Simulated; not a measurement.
ZrPRu:

```
Ru Zr P
1.0
     6.45438    0.00000    0.00000
    -3.22719    5.58966    0.00000
     0.00000    0.00000    3.80105
Ru Zr P
3 3 3
Direct
  0.00000 0.24439 0.50000
  0.24439 0.00000 0.50000
  0.75561 0.75561 0.50000
  0.00000 0.58407 0.00000
  0.58407 0.00000 0.00000
  0.41593 0.41593 0.00000
  0.00000 0.00000 0.00000
  0.33333 0.66667 0.50000
  0.66667 0.33333 0.50000
```

The cell is a database's computed one.

| Quantity | Value |
| --- | --- |
| Program | unnamed code |
| Task | relaxation of cell and atoms |
| Functional | PBEsol |
| Potentials or basis | built-in PAW |
| Cutoff | 420 eV (not typed: the program's choice for these potentials) |
| k mesh | 5 × 5 × 7 |
| Occupations | fermi-dirac, width 0.05 eV |
| Spin | no spin polarisation |

At the start: volume 15.24 Å³/atom.

Q: Where does the relaxation end?

A: It ends after 6 steps and the volume is 14.91 Å³/atom (-2.1 %); space group P-62m (No. 189, to 0.05 Å).

The path:
| step | energy change (eV) | largest force (eV/Å) | volume (Å³) |
| --- | --- | --- | --- |
| 1 | 0.0000 | 0.0591 | 137.13 |
| 2 | -0.0089 | 0.0626 | 131.66 |
| 3 | -0.0444 | 0.0305 | 134.30 |
| 4 | -0.0446 | 0.0029 | 134.21 |
| 5 | -0.0447 | 0.0050 | 134.21 |
| 6 | -0.0439 | 0.0050 | 134.21 |

Final structure:
```
CELL_PARAMETERS angstrom
6.41040 0.00000 0.00000
-3.20520 5.55157 0.00000
0.00000 0.00000 3.77137
ATOMIC_POSITIONS crystal
Ru 0.00000 0.24429 0.50000
Ru 0.24429 0.00000 0.50000
Ru 0.75571 0.75571 0.50000
Zr 0.00000 0.58404 0.00000
Zr 0.58404 0.00000 0.00000
Zr 0.41596 0.41596 0.00000
P 0.00000 0.00000 0.00000
P 0.33333 0.66667 0.50000
P 0.66667 0.33333 0.50000
```

Caveat: the plane-wave basis is chosen anew once the cell has moved, so the energies of steps on either side of that aren't comparable; the PAW data sets come from PBE, with cores solved anew for the run's functional, which leaves a small shift of forces and pressure.

Time and hardware: the PBEsol cell relaxation behind this (9 atoms in its input) took 25 s on 4 threads of Arm Neoverse V2, with a peak memory of 0.56 GiB. The command was `dft run input.yaml --threads 4 --pin off --max-ram 11264MiB --backend cpu --events-out ev --progress --plain --runs-dir out`. The host was shared, so the time is rough. The program was a development build.
